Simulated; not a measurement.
# AsRu (Pnma): reference runs

How does AsRu come out in PBEsol? The cell is run as given and disturbed.

Program: an electronic-structure code. These are calculated values, not measurements. Logs are shortened: lines on timing, memory, paths and dates and some standing lists are left out, and cuts for length are marked.

## (1) The crystal as given

It takes space group Pnma (No. 62, orthorhombic). Conventional cell: a = 5.732 Å, b = 3.343 Å, c = 6.369 Å, α = 90.00°, β = 90.00°, γ = 90.00°. Ru (site symmetry m) is surrounded by 6 As at 2.44 to 2.60 Å. As (site symmetry m) has 6 Ru at 2.44 to 2.60 Å as nearest neighbours.

The cell is a database's computed one.

## (2) Single point, PBEsol

input.yaml

```yaml
crystal:
  lattice:
    - [5.7315034, 0.0, 0.0]
    - [0.0, 3.34277818, 0.0]
    - [0.0, 0.0, 6.36869092]
  atoms:
    - { symbol: Ru, position: [0.00542911, 0.75, 0.20446356] }
    - { symbol: Ru, position: [0.99457089, 0.25, 0.79553644] }
    - { symbol: Ru, position: [0.50542911, 0.75, 0.29553644] }
    - { symbol: Ru, position: [0.49457089, 0.25, 0.70446356] }
    - { symbol: As, position: [0.80377985, 0.75, 0.56990481] }
    - { symbol: As, position: [0.19622015, 0.25, 0.43009519] }
    - { symbol: As, position: [0.30377985, 0.75, 0.93009519] }
    - { symbol: As, position: [0.69622015, 0.25, 0.06990481] }
hamiltonian:
  xc: pbesol
  pseudopotentials: { kind: paw }
kpoints:
  mp_grid: { grid: [5, 8, 4] }
scf:
  occupations: { method: fermi_dirac, width: 0.05 }
output:
  forces: true
  stress: true
  eigenvalues: true
```

Potentials or basis: built-in PAW.

Launch:

```
$ dft run input.yaml --threads 4 --pin off --max-ram 11264MiB --backend cpu --events-out ev --progress --plain --runs-dir out
```

The log of the run:

```text
Warning: RAYON_NUM_THREADS=4 ignored (pool sized by the plan → 4); use --threads N
Engine: dft, aarch64-unknown-linux-gnu
Pseudopotentials: kind: paw
Pseudopotential: Ru, paw, valence charge 16, recommended cutoff 420 eV (normal), Ru.paw
Pseudopotential: As, paw, valence charge 15, recommended cutoff 420 eV (normal), As.paw
Functional definition: PBEsol
  exchange = pbesol_x
  correlation = pbesol_c
Crystal: 8 atoms, lattice volume = 122.019 Å³
Basis set: ecut = 420 eV, 2401 PW (Γ), exchange–correlation on 80×48×90 points (8 copies of the dense FFT grid, shifted against one another)
Bands: 75, of which v1, the nominal top of the filled ones, is band 62 counted from 1 (61 counted from 0)
Symmetry: 8 space group operations
Space group: Pnma (ITA 62), of the structure as read, at distance tolerance 5.0e-5 Å
k-points: 45 of 160
Non-local potential: Ru, projectors of the file, l = 0: 3, l = 1: 2, l = 2: 2, l = 3: 1
Non-local potential: As, projectors of the file, l = 0: 2, l = 1: 2, l = 2: 3, l = 3: 1
PAW form: soft (Blöchl's): semilocal exchange-correlation on the pseudo side does not see the compensation charge
PAW frozen core: Ru, regenerated for the run's functional, and the local potential with it (the file was generated under x = pbe(κ = 0.804, μ = 0.2195149727645171), c = pbe(β = 0.06672455060314922))
PAW frozen core: As, regenerated for the run's functional, and the local potential with it (the file was generated under x = pbe(κ = 0.804, μ = 0.2195149727645171), c = pbe(β = 0.06672455060314922))
PAW one-centre angular grid: Ru, 590 points (default); XC on 64 Gauss nodes
PAW one-centre angular grid: As, 590 points (default); XC on 64 Gauss nodes
Initial density: superposition of atomic densities (neutral atoms: chi_scale 0, normalization atom), corrected by the library's trained network
Initial wavefunctions: pseudopotential atomic-orbital guess
Functional: x = pbesol(κ = 0.804, μ = 0.12345679012345678), c = pbesol(β = 0.046)
SCF iter   1: F=—  HF=-42520.300491 eV  |F-HF|=—  |Δ(HF+E_count)|=         —  Δρ=6.75e-3  dr2=2.81e-2  ethr=1.77e-3  ⟨swp⟩=5.4  Hψ=11299  notcnv=0  defer=13
[... 25 lines left out ...]
  E_vpaw       = 14.671892  (= ΣTr[D̂ρ^β])
  E_aug_tail   = -0.000756  (compensation charges beyond the density's cutoff)
  E_ewald      = -15827.543882
  E_core_change = 4.878899  (= ΣΔE_core)
  E_smearing   = -0.053849  (= −TS)
  E_closure    = 0.000000  (closes the sum)
  Σ components = -42520.293288   (vs F -42520.293288, Δ=0.00e0)
--- Forces (eV/Å), atoms counted from 1 ---
  atom   1  Ru    -0.09661011    -0.00000000    -0.10792912
  atom   2  Ru     0.09661011     0.00000000     0.10792912
  atom   3  Ru    -0.09661011     0.00000000     0.10792912
  atom   4  Ru     0.09661011    -0.00000000    -0.10792912
  atom   5  As    -0.04593012    -0.00000000    -0.01607430
  atom   6  As     0.04593012     0.00000000     0.01607430
  atom   7  As    -0.04593012     0.00000000     0.01607430
  atom   8  As     0.04593012    -0.00000000    -0.01607430
  max |Σ_I F_I| component: 3.47e-17 eV/Å
--- Stress (GPa, compression-positive) ---
       -4.831900       0.000000       0.000000
        0.000000      -4.031562       0.000000
        0.000000       0.000000      -3.463236
  P = ⅓ Tr σ = -4.1089 GPa (-41.089 kbar)
--- Band table (eV; the first three rows and the last of 45) ---
  k-point 0: bands = ["-54.1813", "-54.1711", "-54.1595", "-54.1497", "-24.4673", "-24.4512", "-24.2754", "-24.2679", "-24.2297", "-24.2199", "-24.2059", "-24.1995", "-24.1866", "-24.1726", "-24.1722", "-24.1502", "-18.0111", "-18.0097", "-18.0020", "-18.0001", "-17.9970", "-17.9957", "-17.9847", "-17.9843", "-17.9540", "-17.9458", "-17.9457", "-17.9442", "-17.9429", "-17.9418", "-17.9416", "-17.9401", "-17.9359", "-17.9330", "-17.9282", "-17.9270", "3.9992", "5.8500", "6.6185", "7.2050", "11.1465", "11.3229", "13.1837", "13.2401", "13.7898", "13.8033", "13.8702", "14.0958", "14.3050", "14.8760", "15.5961", "15.8379", "16.0454", "16.0802", "16.2638", "16.3240", "16.7425", "17.0749", "17.3185", "17.3689", "17.5282", "17.8083", "17.9066", "18.9788", "19.4358", "20.4055", "20.6335", "20.8066", "20.8347", "22.4629", "23.2047", "23.6560", "24.0731", "24.3193", "24.3776"]
  k-point 1: bands = ["-54.1802", "-54.1734", "-54.1573", "-54.1508", "-24.4650", "-24.4536", "-24.2725", "-24.2672", "-24.2277", "-24.2168", "-24.2136", "-24.1945", "-24.1912", "-24.1747", "-24.1681", "-24.1535", "-18.0108", "-18.0098", "-18.0017", "-18.0004", "-17.9967", "-17.9958", "-17.9847", "-17.9844", "-17.9530", "-17.9475", "-17.9454", "-17.9441", "-17.9429", "-17.9424", "-17.9409", "-17.9401", "-17.9356", "-17.9336", "-17.9279", "-17.9271", "4.1980", "5.4406", "6.7836", "7.1470", "11.0063", "12.2648", "12.5389", "13.2616", "13.6022", "13.9234", "14.1031", "14.1417", "14.4233", "14.8544", "15.1587", "15.7635", "15.9006", "15.9238", "16.3810", "16.3842", "16.7299", "16.8130", "16.8160", "17.4281", "17.5362", "17.7274", "18.7957", "19.0067", "19.7018", "20.1672", "20.4387", "20.7561", "21.4329", "22.5674", "22.5812", "23.7622", "24.2799", "24.8638", "25.1672"]
  k-point 2: bands = ["-54.1772", "-54.1772", "-54.1536", "-54.1536", "-24.4593", "-24.4593", "-24.2680", "-24.2680", "-24.2220", "-24.2220", "-24.2076", "-24.2076", "-24.1816", "-24.1816", "-24.1607", "-24.1607", "-18.0103", "-18.0103", "-18.0010", "-18.0010", "-17.9962", "-17.9962", "-17.9846", "-17.9846", "-17.9504", "-17.9504", "-17.9447", "-17.9447", "-17.9428", "-17.9428", "-17.9404", "-17.9404", "-17.9347", "-17.9347", "-17.9274", "-17.9274", "4.7412", "4.7412", "6.9942", "6.9942", "11.5612", "11.5612", "13.2884", "13.2884", "13.8181", "13.8181", "14.1318", "14.1318", "14.4089", "14.4089", "15.2849", "15.2849", "15.8000", "15.8000", "16.2620", "16.2620", "16.7388", "16.7388", "17.0521", "17.0521", "17.6066", "17.6066", "19.6089", "19.6089", "20.0015", "20.0015", "20.0520", "20.0520", "22.3544", "22.3544", "23.0757", "23.0757", "25.1859", "25.1859", "25.3792"]
  k-point 44: bands = ["-54.1653", "-54.1653", "-54.1587", "-54.1587", "-24.3731", "-24.3731", "-24.3078", "-24.3078", "-24.2844", "-24.2844", "-24.2677", "-24.2677", "-24.1899", "-24.1899", "-24.1809", "-24.1809", "-18.0045", "-18.0045", "-18.0042", "-18.0042", "-17.9875", "-17.9875", "-17.9872", "-17.9872", "-17.9474", "-17.9474", "-17.9468", "-17.9468", "-17.9423", "-17.9423", "-17.9414", "-17.9414", "-17.9262", "-17.9262", "-17.9259", "-17.9259", "6.6322", "6.6322", "6.7989", "6.7989", "11.4168", "11.4168", "11.9159", "11.9159", "13.6994", "13.6994", "14.0881", "14.0881", "14.3605", "14.3605", "14.3884", "14.3884", "15.8258", "15.8258", "16.2310", "16.2310", "17.2458", "17.2458", "17.4289", "17.4289", "18.1854", "18.1854", "18.2145", "18.2145", "20.2131", "20.2131", "20.8804", "20.8804", "21.6511", "21.6511", "21.8981", "21.8981", "23.1062", "23.1062", "24.1391"]
```

Wall time 5.8 s (4 threads of Arm Neoverse V2, shared host); peak memory 0.68 GiB.

What came out:

| Item | Value |
| --- | --- |
| Free energy | -42520.2933 eV |
| Pressure | -4.1 GPa |
| Largest force | 0.145 eV/Å |
| Band gap on the k mesh | none (metal or under the smearing width) |

Forces on the atoms (eV/Å):
```
Ru  -0.097  0.000 -0.108
Ru   0.097  0.000  0.108
Ru  -0.097  0.000  0.108
Ru   0.097  0.000 -0.108
As  -0.046  0.000 -0.016
As   0.046  0.000  0.016
As  -0.046  0.000  0.016
As   0.046  0.000 -0.016
```

Stress tensor (GPa, compression positive):
```
-4.83  0.00  0.00
 0.00 -4.03  0.00
 0.00  0.00 -3.46
```

Caveat: the PAW data sets come from PBE, with cores solved anew for the run's functional, which leaves a small shift of forces and pressure.

## (3) Single point, PBEsol (atoms moved at random, drawn with an rms of 0.05 Å)

input.yaml

```yaml
crystal:
  lattice:
    - [5.7315034, 0.0, 0.0]
    - [0.0, 3.34277818, 0.0]
    - [0.0, 0.0, 6.36869092]
  atoms:
    - { symbol: Ru, position: [0.004599, 0.752501, 0.209491] }
    - { symbol: Ru, position: [0.9943, 0.263747, 0.799551] }
    - { symbol: Ru, position: [0.508252, 0.739687, 0.297049] }
    - { symbol: Ru, position: [0.497961, 0.253307, 0.704218] }
    - { symbol: As, position: [0.800277, 0.75546, 0.565091] }
    - { symbol: As, position: [0.188511, 0.25664, 0.427796] }
    - { symbol: As, position: [0.300806, 0.742005, 0.92606] }
    - { symbol: As, position: [0.703473, 0.24321, 0.066511] }
hamiltonian:
  xc: pbesol
  pseudopotentials: { kind: paw }
kpoints:
  mp_grid: { grid: [5, 8, 4] }
scf:
  occupations: { method: fermi_dirac, width: 0.05 }
output:
  forces: true
  stress: true
  eigenvalues: true
  write_density: true
  write_potential: true
  elf: true
  volumetric_format: npy
```

Potentials or basis: built-in PAW.

Launch:

```
$ dft run input.yaml --threads 4 --pin off --max-ram 11264MiB --backend cpu --events-out ev --progress --plain --runs-dir out
```

It took 27 s on 4 threads of Arm Neoverse V2, shared host; peak memory 0.83 GiB.

The run converged. Its results:

```
Free energy            : -42520.1975 eV
Pressure               : -3.6 GPa
Largest force          : 0.884 eV/Å
Band gap on the k mesh : none (metal or under the smearing width)
```

Forces on the atoms (eV/Å):
```
Ru   0.104  0.051 -0.621
Ru   0.388 -0.271 -0.397
Ru  -0.537  0.137 -0.394
Ru  -0.311 -0.219 -0.344
As   0.243  0.014  0.546
As   0.744 -0.201  0.433
As   0.095  0.392  0.355
As  -0.726  0.097  0.423
```

Stress tensor (GPa, compression positive):
```
-4.13 -0.27 -0.24
-0.27 -3.80  0.09
-0.24  0.09 -2.78
```

Levels at points of the mesh, in eV from the Fermi level:
```
             k point  band 58  band 59  band 60  band 61  band 62  band 63  band 64  band 65  band 66  band 67
  (0.00, 0.00, 0.00)    -1.12    -0.93    -0.84    -0.66    -0.40    -0.32     0.76     1.21     2.21     2.44
 (0.00, 0.00, -0.50)    -1.44    -1.20    -1.12    -0.65    -0.57     1.37     1.41     1.74     1.77     1.85
 (0.00, -0.50, 0.00)    -1.18    -0.88    -0.77    -0.15    -0.10     0.16     0.19     1.40     1.40     2.13
(0.00, -0.50, -0.50)    -1.23    -0.91    -0.89    -0.06    -0.03    -0.01     0.04     1.26     1.29     2.06
```

Caveat: the PAW data sets come from PBE, with cores solved anew for the run's functional, which leaves a small shift of forces and pressure.
